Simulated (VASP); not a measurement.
The system is PtPb.

```
Pt Pb
1.0
     4.32708    0.00000    0.00000
    -2.16354    3.74736    0.00000
     0.00000    0.00000    5.52479
Pt Pb
2 2
Direct
  0.00000 0.00000 0.50000
  0.00000 0.00000 0.00000
  0.33333 0.66667 0.25000
  0.66667 0.33333 0.75000
```

The cell comes from a database or a generator and needn't be the stable form of this composition.

| Quantity | Value |
| --- | --- |
| Program | VASP 6.6.1 |
| Task | relaxation of cell and atoms |
| Functional | PBE |
| Potentials or basis | VASP PAW PBE potentials, release 64 (Pt, Pb_d) |
| Cutoff | 600 eV |
| k mesh | 6 × 6 × 4 |
| Occupations | gaussian, width 0.1 eV |
| Spin | no spin polarisation |

At the start: pressure 3.1 GPa; volume 22.40 Å³/atom.

How do energy, volume and symmetry change on relaxing?

Over 4 steps the energy falls by 7.4 meV/atom and the volume is 23.13 Å³/atom (+3.3 %); space group P6_3/mmc (No. 194, to 0.05 Å).

The path:
```
step  energy change (eV)  largest force (eV/Å)  pressure (GPa)  volume (Å³)
   1              0.0000                0.0000            3.12        89.59
   2             -0.0019                0.0000           -2.72        95.37
   3             -0.0270                0.0000           -0.07        92.44
   4             -0.0294                0.0000           -0.01        92.52
```

Final structure:
```yaml
crystal:
  lattice:
    - [4.38888, 0.00000, 0.00000]
    - [-2.19444, 3.80088, 0.00000]
    - [0.00000, 0.00000, 5.54609]
  atoms:
    - { symbol: Pt, position: [0.00000, 0.00000, 0.50000] }
    - { symbol: Pt, position: [0.00000, 0.00000, 0.00000] }
    - { symbol: Pb, position: [0.33333, 0.66667, 0.25000] }
    - { symbol: Pb, position: [0.66667, 0.33333, 0.75000] }
```

The PBE cell relaxation behind this (4 atoms in its input) needed 2.6 min of wall time on one MPI rank of Intel Xeon Platinum 8375C (Ice Lake). Launch command: `mpirun -np 1 vasp_std > vasp.out`. The host was shared with other jobs, which can slow a run.
